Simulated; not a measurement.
# Sensitivity of the gradients in BeH4NF3 to the input

This input was run with an electronic-structure code:

```yaml
crystal:
  lattice:
    - [4.371377, 0.0, 0.0]
    - [0.0, 6.017803, 0.0]
    - [0.0, 0.0, 13.95821]
  atoms:
    - { symbol: Be, position: [0.591546, 0.528611, 0.618368] }
    - { symbol: Be, position: [0.908454, 0.471389, 0.118368] }
    - { symbol: Be, position: [0.408454, 0.028611, 0.881632] }
    - { symbol: Be, position: [0.091546, 0.971389, 0.381632] }
    - { symbol: H, position: [0.005073, 0.05659, 0.716383] }
    - { symbol: H, position: [0.494927, 0.94341, 0.216383] }
    - { symbol: H, position: [0.994927, 0.55659, 0.783617] }
    - { symbol: H, position: [0.505073, 0.44341, 0.283617] }
    - { symbol: H, position: [0.210465, 0.95161, 0.624634] }
    - { symbol: H, position: [0.289535, 0.04839, 0.124634] }
    - { symbol: H, position: [0.789535, 0.45161, 0.875366] }
    - { symbol: H, position: [0.710465, 0.54839, 0.375366] }
    - { symbol: H, position: [0.820276, 0.94776, 0.622983] }
    - { symbol: H, position: [0.679724, 0.05224, 0.122983] }
    - { symbol: H, position: [0.179724, 0.44776, 0.877017] }
    - { symbol: H, position: [0.320276, 0.55224, 0.377017] }
    - { symbol: H, position: [0.007466, 0.19738, 0.612064] }
    - { symbol: H, position: [0.492534, 0.80262, 0.112064] }
    - { symbol: H, position: [0.992534, 0.69738, 0.887936] }
    - { symbol: H, position: [0.507466, 0.30262, 0.387936] }
    - { symbol: "N", position: [0.012526, 0.037815, 0.643261] }
    - { symbol: "N", position: [0.487474, 0.962185, 0.143261] }
    - { symbol: "N", position: [0.987474, 0.537815, 0.856739] }
    - { symbol: "N", position: [0.512526, 0.462185, 0.356739] }
    - { symbol: F, position: [0.8673, 0.448567, 0.566865] }
    - { symbol: F, position: [0.6327, 0.551433, 0.066865] }
    - { symbol: F, position: [0.1327, 0.948567, 0.933135] }
    - { symbol: F, position: [0.3673, 0.051433, 0.433135] }
    - { symbol: F, position: [0.432344, 0.380294, 0.685334] }
    - { symbol: F, position: [0.067656, 0.619706, 0.185334] }
    - { symbol: F, position: [0.567656, 0.880294, 0.814666] }
    - { symbol: F, position: [0.932344, 0.119706, 0.314666] }
    - { symbol: F, position: [0.513285, 0.768812, 0.608351] }
    - { symbol: F, position: [0.986715, 0.231188, 0.108351] }
    - { symbol: F, position: [0.486715, 0.268812, 0.891649] }
    - { symbol: F, position: [0.013285, 0.731188, 0.391649] }
kpoints:
  mp_grid: { grid: [1, 1, 1] }
scf:
  occupations: { method: fermi_dirac, width: 0.02 }
  max_iter: 60
hamiltonian:
  xc: pbe
  pseudopotentials: { kind: paw }
output:
  forces: true
  stress: true
  populations: true
  efg:
    quadrupole_moments_barn: { Be: 0.05288, H: 0.00285783, "N": 0.02044 }
    contact_densities: true
```

```sh
dft run input.yaml --threads 1 --pin off --max-ram 2560MiB --backend cpu --events-out ev --progress --plain --runs-dir out
```

It converged. Of its output the block on the nuclei alone is shown, without the SCF iterations, energies, forces and stress (one atom of each set):

```
--- PAW observables at the nuclei: V_zz in 10²¹ V/m², potentials from the cell's mean, atoms counted from 1 ---
  atom   1  Be V_zz =    +1.170150   η = 0.1680   by run symmetry: allowed   C_q = +1.4962 MHz
            electrostatic potential = -236.114822 V   contact ρ = 238.813180 e/Å³
  atom   5  H  V_zz =    +3.327187   η = 0.0239   by run symmetry: allowed   C_q = +0.2299 MHz
            electrostatic potential = -32.305200 V   contact ρ = 3.104039 e/Å³
  atom   9  H  V_zz =    +2.595765   η = 0.0110   by run symmetry: allowed   C_q = +0.1794 MHz
            electrostatic potential = -32.491666 V   contact ρ = 2.915117 e/Å³
  atom  13  H  V_zz =    +2.632462   η = 0.0028   by run symmetry: allowed   C_q = +0.1819 MHz
            electrostatic potential = -32.530806 V   contact ρ = 2.949011 e/Å³
  atom  17  H  V_zz =    +2.338139   η = 0.0517   by run symmetry: allowed   C_q = +0.1616 MHz
            electrostatic potential = -32.386956 V   contact ρ = 2.824556 e/Å³
  atom  21  N  V_zz =    +1.863334   η = 0.3114   by run symmetry: allowed   C_q = +0.9209 MHz
            electrostatic potential = -504.455243 V   contact ρ = 1410.415779 e/Å³
  atom  25  F  V_zz =    +4.920846   η = 0.8470   by run symmetry: allowed
            electrostatic potential = -731.838781 V   contact ρ = 3126.303171 e/Å³
  atom  29  F  V_zz =    +5.472794   η = 0.7933   by run symmetry: allowed
            electrostatic potential = -732.068883 V   contact ρ = 3126.312213 e/Å³
  atom  33  F  V_zz =    +6.852776   η = 0.6182   by run symmetry: allowed
            electrostatic potential = -731.393250 V   contact ρ = 3126.054179 e/Å³
```

Task: Can these gradients be trusted, and how do they compare with a run on standard settings?

Result: No. Against the standard input the change is `kpoints.mp_grid.grid`: [6, 4, 2] → [1, 1, 1]; `scf.max_iter`: not typed → 60. A site carries the number of its first atom; V_zz in 10²¹ V/m².

```
site  atom  V_zz standard  η standard  V_zz here  η here
  Be     1           1.18        0.16       1.17    0.17
  H5     5           3.32        0.02       3.33    0.02
  H9     9           2.60        0.01       2.60    0.01
 H13    13           2.64        0.00       2.63    0.00
 H17    17           2.34        0.05       2.34    0.05
   N    21           1.50        0.08       1.86    0.31
 F25    25           5.41        0.53       4.92    0.85
 F29    29           5.32        0.57       5.47    0.79
 F33    33           6.38        0.73       6.85    0.62
```

The largest change of V_zz is on F25, from 5.41 to 4.92. In per cent, |V_zz| changes by -1 on Be, 0 on H, +24 on N, -9 to +7 on F (all sites that start above 0.5). Where |V_zz| stays above 0.1 and the axes keep their order, η moves most on F25, from 0.53 to 0.85. On N V_xx and V_yy change places (or their axes turn by over 50°), so the two values of η hide a larger change. SCF iterations: 8 and 8. The changed input holds the Γ point alone as its k-mesh, so its numbers aren't properties of the crystal.

On the reference run: The largest force is 0.4 eV/Å, so the atoms aren't at the calculated equilibrium and relaxing them would move these values. The lattice is static: at room temperature ammonium may turn and average the couplings of its hydrogen.

Run times: of two timed runs behind this (inputs of 36 atoms), the shorter took 6.6 s of wall time and the longer 2.1 min, on one thread of Arm Neoverse V1. The hosts were shared, so the times are rough. The program was a development build.
